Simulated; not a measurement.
# ThN: equation of state, part 2 of 2

Aim: scale the cell of ThN up and down at fixed shape and fractional positions, and get the equilibrium volume and bulk modulus with LAPW, PAW and all-electron datasets made for the crystal.

DFT PBE; a database cell (COD). «Crystal datasets» are all-electron PAW datasets made for this crystal.

## 7. Volume × 1.03, LAPW

Contents of input.yaml:

```yaml
crystal:
  lattice:
    - [0.0, 2.6004967077, 2.6004967077]
    - [2.6004967077, 0.0, 2.6004967077]
    - [2.6004967077, 2.6004967077, 0.0]
  atoms:
    - { symbol: Th, position: [0.5, 0.5, 0.5] }
    - { symbol: "N", position: [0.0, 0.0, 0.0] }
kpoints:
  mp_grid: { grid: [10, 10, 10] }
scf:
  occupations: { method: fermi_dirac, width: 0.03 }
hamiltonian:
  xc: pbe
  pseudopotentials: { kind: all_electron, lapw: { basis_error: 0.0005 } }
output:
  forces: true
  stress: true
  eigenvalues: true
```

Output (excerpt; [...] marks lines left out):

```text
LAPW: plane waves up to 8.054 Å⁻¹, error target 5.0e-4 eV per atom; small_component_spin mean_spin; N in spheres of 1.173 Å, 7 of its electrons in bands, Dirac shells []; Th in spheres of 1.428 Å, 44 of its electrons in bands, Dirac shells []
[...]
Pseudopotentials: kind: all_electron
Pseudopotential: Th, LAPW, valence charge 44, Koelling and Harmon's equation, gaussian nucleus
Pseudopotential: N, LAPW, valence charge 7, Koelling and Harmon's equation, gaussian nucleus
Functional definition: PBE
[...]
Crystal: 2 atoms, lattice volume = 35.172 Å³
Basis set: ecut = 247.11567804348118 eV, 331 PW (Γ), exchange–correlation at level 2
Bands: 31, of which v1, the nominal top of the filled ones, is band 26 counted from 1 (25 counted from 0)
Symmetry: 48 space group operations
Space group: Fm-3m (ITA 225), of the structure as read, at distance tolerance 3.3e-5 Å
k-points: 47 of 1000
[...]
SCF iter   1: F=—  HF=-720797.760669 eV  |F-HF|=—  |Δ(HF+E_count)|=         —  Δρ=8.20e-2  dr2=3.78e0  ethr=7.42e-3  ⟨swp⟩=2.0  Hψ=8810  notcnv=0
[...]
the basis was enlarged: its passes take 445.8 KiB over the memory plan, 1 of 1 planned eigensolver slots
[...]
SCF iter   9: F=-720796.015799 eV  HF=-720796.015799 eV  |F-HF|=1.01e-7  |Δ(HF+E_count)|=   5.72e-7  Δρ=1.20e-5  dr2=8.88e-8  ethr=3.19e-9  ⟨swp⟩=2.0  Hψ=4497  notcnv=0
[...]
SCF converged after 9 iterations
Free energy (F): -720796.015799 eV
[...]
E sigma→0 (E₀):  -720796.014217 eV
Entropy (-TS):   -0.003164 eV (-1.582 meV/atom)
Fermi energy:    21.371325 eV
[...]
--- Forces (eV/Å), atoms counted from 1 ---
  atom   1  Th     0.00000000    -0.00000000     0.00000000
  atom   2  N     -0.00000000    -0.00000000     0.00000000
[...]
--- Stress (GPa, compression-positive) ---
       -2.733774       0.000000      -0.000000
        0.000000      -2.733774       0.000000
       -0.000000       0.000000      -2.733774
  P = ⅓ Tr σ = -2.7338 GPa (-27.338 kbar)
--- Band table (eV; the first three rows and the last of 47) ---
[...]
```

Wall time 14 s (1 thread, shared host).

This run gives: pressure -2.73 GPa; no gap.

## 8. Volume × 1.03, PAW

input.yaml: that of step 7 with these lines changed.

```diff
@@ -14,3 +14,3 @@
   xc: pbe
-  pseudopotentials: { kind: all_electron, lapw: { basis_error: 0.0005 } }
+  pseudopotentials: { kind: paw }
 output:
@@ -19 +19,2 @@
   eigenvalues: true
+  efg: { contact_densities: true }
```

Output (excerpt; [...] marks lines left out):

```text
Th: output.efg is read without spin–orbit coupling, which moves field gradients at and beside such atoms by some per cent and up to a factor of two; PAW files take it under magnetization.noncollinear and magnetization.spin_orbit
[...]
Pseudopotentials: kind: paw
Pseudopotential: Th, paw, valence charge 12, recommended cutoff 420 eV (normal)
Pseudopotential: N, paw, valence charge 5, recommended cutoff 420 eV (normal)
Functional definition: PBE
[...]
Crystal: 2 atoms, lattice volume = 35.172 Å³
Basis set: ecut = 420 eV, 701 PW (Γ), exchange–correlation on 50×50×50 points (8 copies of the dense FFT grid, shifted against one another)
Bands: 13, of which v1, the nominal top of the filled ones, is band 9 counted from 1 (8 counted from 0)
Symmetry: 48 space group operations
Space group: Fm-3m (ITA 225), of the structure as read, at distance tolerance 3.3e-5 Å
k-points: 47 of 1000
[...]
--- Forces (eV/Å), atoms counted from 1 ---
  atom   1  Th     0.00000000    -0.00000000    -0.00000000
  atom   2  N     -0.00000000     0.00000000     0.00000000
[...]
--- Stress (GPa, compression-positive) ---
       -2.820244       0.000000       0.000000
        0.000000      -2.820244       0.000000
        0.000000       0.000000      -2.820244
  P = ⅓ Tr σ = -2.8202 GPa (-28.202 kbar)
--- PAW observables at the nuclei: V_zz in 10²¹ V/m², potentials from the cell's mean, atoms counted from 1 ---
  atom   1  Th V_zz =    +0.000000   η = 0.0000   by run symmetry: forbidden
            electrostatic potential = -20423.318177 V   contact ρ = 31074655.516096 e/Å³
  atom   2  N  V_zz =    +0.000000   η = 0.0000   by run symmetry: forbidden
            electrostatic potential = -526.762378 V   contact ρ = 1416.429177 e/Å³
--- Band table (eV; the first three rows and the last of 47) ---
  k-point 0: bands = ["-22.7934", "0.0343", "0.0343", "0.0343", "2.2488", "13.6991", "13.6991", "13.6991", "17.3209", "17.4557", "17.4557", "17.4557", "17.6130"]
[...]
```

Wall time 4.7 s (1 thread, shared host).

Result: pressure -2.82 GPa; no gap.

## 9. Volume × 1.06, LAPW

Contents of input.yaml:

```yaml
crystal:
  lattice:
    - [0.0, 2.6255030177, 2.6255030177]
    - [2.6255030177, 0.0, 2.6255030177]
    - [2.6255030177, 2.6255030177, 0.0]
  atoms:
    - { symbol: Th, position: [0.5, 0.5, 0.5] }
    - { symbol: "N", position: [0.0, 0.0, 0.0] }
kpoints:
  mp_grid: { grid: [10, 10, 10] }
scf:
  occupations: { method: fermi_dirac, width: 0.03 }
hamiltonian:
  xc: pbe
  pseudopotentials: { kind: all_electron, lapw: { basis_error: 0.0005 } }
output:
  forces: true
  stress: true
  eigenvalues: true
```

Output (excerpt; [...] marks lines left out):

```text
LAPW: plane waves up to 7.960 Å⁻¹, error target 5.0e-4 eV per atom; small_component_spin mean_spin; N in spheres of 1.186 Å, 7 of its electrons in bands, Dirac shells []; Th in spheres of 1.439 Å, 44 of its electrons in bands, Dirac shells []
[...]
Pseudopotentials: kind: all_electron
Pseudopotential: Th, LAPW, valence charge 44, Koelling and Harmon's equation, gaussian nucleus
Pseudopotential: N, LAPW, valence charge 7, Koelling and Harmon's equation, gaussian nucleus
Functional definition: PBE
[...]
Crystal: 2 atoms, lattice volume = 36.197 Å³
Basis set: ecut = 241.43363525684313 eV, 331 PW (Γ), exchange–correlation at level 2
Bands: 31, of which v1, the nominal top of the filled ones, is band 26 counted from 1 (25 counted from 0)
Symmetry: 48 space group operations
Space group: Fm-3m (ITA 225), of the structure as read, at distance tolerance 3.3e-5 Å
k-points: 47 of 1000
[...]
SCF iter   1: F=—  HF=-720797.714278 eV  |F-HF|=—  |Δ(HF+E_count)|=         —  Δρ=8.00e-2  dr2=3.79e0  ethr=7.43e-3  ⟨swp⟩=2.0  Hψ=8812  notcnv=0
[...]
the basis was enlarged: its passes take 405.8 KiB over the memory plan, 1 of 1 planned eigensolver slots
[...]
SCF iter   8: F=-720795.983606 eV  HF=-720795.983606 eV  |F-HF|=6.55e-8  |Δ(HF+E_count)|=   1.01e-8  Δρ=9.34e-6  dr2=5.35e-8  ethr=5.54e-10  ⟨swp⟩=2.0  Hψ=4497  notcnv=0
[...]
SCF converged after 8 iterations
Free energy (F): -720795.983606 eV
[...]
E sigma→0 (E₀):  -720795.981943 eV
Entropy (-TS):   -0.003324 eV (-1.662 meV/atom)
Fermi energy:    20.757917 eV
[...]
--- Forces (eV/Å), atoms counted from 1 ---
  atom   1  Th    -0.00000000    -0.00000000     0.00000000
  atom   2  N      0.00000000     0.00000000    -0.00000000
[...]
--- Stress (GPa, compression-positive) ---
       -7.216742      -0.000000       0.000000
       -0.000000      -7.216742      -0.000000
        0.000000      -0.000000      -7.216742
  P = ⅓ Tr σ = -7.2167 GPa (-72.167 kbar)
--- Band table (eV; the first three rows and the last of 47) ---
[...]
```

Run time: 13 s. Hardware: 1 thread, shared host.

In short: pressure -7.22 GPa; no gap.

## 10. Volume × 1.06, PAW

input.yaml: that of step 9 with these lines changed.

```diff
@@ -14,3 +14,3 @@
   xc: pbe
-  pseudopotentials: { kind: all_electron, lapw: { basis_error: 0.0005 } }
+  pseudopotentials: { kind: paw }
 output:
@@ -19 +19,2 @@
   eigenvalues: true
+  efg: { contact_densities: true }
```

Output (excerpt; [...] marks lines left out):

```text
Th: output.efg is read without spin–orbit coupling, which moves field gradients at and beside such atoms by some per cent and up to a factor of two; PAW files take it under magnetization.noncollinear and magnetization.spin_orbit
[...]
Pseudopotentials: kind: paw
Pseudopotential: Th, paw, valence charge 12, recommended cutoff 420 eV (normal)
Pseudopotential: N, paw, valence charge 5, recommended cutoff 420 eV (normal)
Functional definition: PBE
[...]
Crystal: 2 atoms, lattice volume = 36.197 Å³
Basis set: ecut = 420 eV, 725 PW (Γ), exchange–correlation on 50×50×50 points (8 copies of the dense FFT grid, shifted against one another)
Bands: 13, of which v1, the nominal top of the filled ones, is band 9 counted from 1 (8 counted from 0)
Symmetry: 48 space group operations
Space group: Fm-3m (ITA 225), of the structure as read, at distance tolerance 3.3e-5 Å
k-points: 47 of 1000
[...]
--- Forces (eV/Å), atoms counted from 1 ---
  atom   1  Th     0.00000000     0.00000000    -0.00000000
  atom   2  N     -0.00000000     0.00000000    -0.00000000
[...]
--- Stress (GPa, compression-positive) ---
       -7.301783       0.000000       0.000000
       -0.000000      -7.301783       0.000000
        0.000000       0.000000      -7.301783
  P = ⅓ Tr σ = -7.3018 GPa (-73.018 kbar)
--- PAW observables at the nuclei: V_zz in 10²¹ V/m², potentials from the cell's mean, atoms counted from 1 ---
  atom   1  Th V_zz =    -0.000000   η = 0.0000   by run symmetry: forbidden
            electrostatic potential = -20422.493261 V   contact ρ = 31074647.968402 e/Å³
  atom   2  N  V_zz =    -0.000000   η = 0.0000   by run symmetry: forbidden
            electrostatic potential = -526.041903 V   contact ρ = 1416.509154 e/Å³
--- Band table (eV; the first three rows and the last of 47) ---
  k-point 0: bands = ["-23.3791", "-0.5931", "-0.5931", "-0.5931", "1.8262", "13.2617", "13.2617", "13.2617", "16.8245", "16.9213", "16.9454", "16.9454", "16.9454"]
[...]
```

Run time: 4.8 s. Hardware: 1 thread, shared host.

In short: pressure -7.30 GPa; no gap.

## 11. Volume × 1.06, crystal datasets

input.yaml: that of step 10 with these lines changed.

```diff
@@ -14,3 +14,3 @@
   xc: pbe
-  pseudopotentials: { kind: paw }
+  pseudopotentials: { kind: all_electron, datasets: crystal }
 output:
```

Output (excerpt; [...] marks lines left out):

```text
[...]
Th: output.efg is read without spin–orbit coupling, which moves field gradients at and beside such atoms by some per cent and up to a factor of two; PAW files take it under magnetization.noncollinear and magnetization.spin_orbit
[...]
Pseudopotentials: kind: all_electron
Pseudopotential: Th, paw, valence charge 22, recommended cutoff 300 eV (normal), Koelling and Harmon's equation, gaussian nucleus
Pseudopotential: N, paw, valence charge 5, recommended cutoff 300 eV (normal), Koelling and Harmon's equation, gaussian nucleus
Functional definition: PBE
[...]
Crystal: 2 atoms, lattice volume = 36.197 Å³
Basis set: ecut = 300 eV, 411 PW (Γ), exchange–correlation on 48×48×48 points (8 copies of the dense FFT grid, shifted against one another)
Bands: 13, of which v1, the nominal top of the filled ones, is band 9 counted from 1 (8 counted from 0)
Symmetry: 48 space group operations
[...]
  atom   1  Th     0.00000000     0.00000000     0.00000000
  atom   2  N     -0.00000000     0.00000000     0.00000000
[...]
--- Stress (GPa, compression-positive) ---
       -7.216537       0.000000      -0.000000
       -0.000000      -7.216537      -0.000000
       -0.000000      -0.000000      -7.216537
  P = ⅓ Tr σ = -7.2165 GPa (-72.165 kbar)
  It holds what live shells' own plane waves past their cutoff add
--- PAW observables at the nuclei: V_zz in 10²¹ V/m², potentials from the cell's mean, atoms counted from 1 ---
  atom   1  Th V_zz =    -0.000000   η = 0.0000   by run symmetry: forbidden
            electrostatic potential = -20422.626006 V   contact ρ = 31047109.655615 e/Å³
  atom   2  N  V_zz =    -0.000000   η = 0.0000   by run symmetry: forbidden
            electrostatic potential = -526.116649 V   contact ρ = 1416.767533 e/Å³
--- Band table (eV; the first three rows and the last of 47) ---
  k-point 0: bands = ["-18.5558", "4.2268", "4.2268", "4.2268", "6.6440", "18.0787", "18.0787", "18.0787", "21.6456", "21.7381", "21.7588"]
[...]
```

Wall time 12 s (1 thread, shared host).

Result: pressure -7.22 GPa; no gap.

## 12. The equation of state

The rows at scale 1 come from earlier runs of the unscaled cell with the same settings.

| method | volume (Å³/atom) | F above the lowest (meV/atom) | pressure (GPa) |
| --- | --- | --- | --- |
| LAPW | 16.058 | 55.2 | 15.58 |
| LAPW | 16.562 | 17.5 | 8.60 |
| LAPW | 17.074 | 0.0 | 2.50 |
| LAPW | 17.586 | 0.6 | -2.73 |
| LAPW | 18.098 | 16.7 | -7.22 |
| PAW | 16.058 | 54.7 | 15.51 |
| PAW | 16.562 | 17.2 | 8.52 |
| PAW | 17.074 | 0.0 | 2.41 |
| PAW | 17.586 | 0.9 | -2.82 |
| PAW | 18.098 | 17.2 | -7.30 |
| crystal datasets | 16.058 | – | 15.58 |
| crystal datasets | 17.074 | – | 2.50 |
| crystal datasets | 18.098 | – | -7.22 |

## 13. Outcome

What follows sums up all 2 parts.

| quantity | value |
| --- | --- |
| equilibrium volume (LAPW) | 17.309 Å³/atom |
| bulk modulus (LAPW) | 178 GPa |
| its pressure derivative (LAPW) | 4.2 |
| equilibrium volume (PAW) | 17.301 Å³/atom |
| bulk modulus (PAW) | 178 GPa |
| its pressure derivative (PAW) | 4.2 |

In words: By LAPW, the pressure vanishes at 17.31 Å³/atom (+1.4 % from the starting cell) and the bulk modulus there is 178 GPa (Birch-Murnaghan, third order). PAW's volume lies -0.05 % and its modulus +0.2 % from LAPW's. No thermal or zero-point expansion is included. Spin-orbit coupling is left out, though the cell holds Th; in elements this heavy it can shift bands and gaps by tenths of an eV. ThN has an odd count of electrons, so a run without spin can force a false metal and spoil its energy.
